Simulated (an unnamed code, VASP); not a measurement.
## Two plane-wave programs on Cr

```
Cr
1.0
     2.43885    0.00000    0.00000
    -1.21942    2.11210    0.00000
     0.00000    0.00000    4.34838
Cr
2
Cartesian
  0.0000 1.4081 1.0871
  1.2194 0.7040 3.2613
```

Alike in both runs: functional PBE; k mesh 21 × 21 × 10; occupations gaussian, width 0.1 eV; no spin polarisation.

The unnamed code relaxed the structure, and its values are those at the end. VASP's run is a single point on that final structure, the one shown.

|  | VASP | unnamed code |
| --- | --- | --- |
| version | VASP 6.6.1 | unnamed code |
| potentials or method | VASP PAW PBE potentials, release 64 (Cr_pv) | scalar-relativistic, plane waves, PAW |
| plane-wave cutoff (eV) | 520 | 420 |
| valence electrons in the cell | 24 | 28 |

```tsv
	VASP	unnamed code	unnamed code less VASP
gap on the k mesh at the Fermi level (eV)	none	none	-
pressure (GPa)	16.2	16.6	+0.32
```

A gap of «none» marks a metal or a gap that the smearing closes. The two sets of potentials don't hold the same shells in valence.

Caveats: so large a pressure means that the cell lies far from this level's equilibrium, or that cutoff or potentials fall short (VASP); the run has no spin polarisation. Spin polarisation is off, so any magnetic state and its effect on volume and gap are missing.

Cost of the runs:

|  | unnamed code | VASP |
| --- | --- | --- |
| wall time | 25 s | not given |
| run on | 1 thread | 1 core |
| processor | Arm Neoverse V1 | Intel Xeon Platinum 8559C (Emerald Rapids) |
| launch command | `dft run input.yaml --threads 1 --pin off --max-ram 2560MiB --backend cpu --events-out ev --progress --plain --runs-dir out` | `mpirun -np 1 vasp_std > vasp.out` |

Each run was timed once on a shared host, so it is rough. The unnamed code's time covers its whole relaxation, of 4 steps. The unnamed code was a development build.
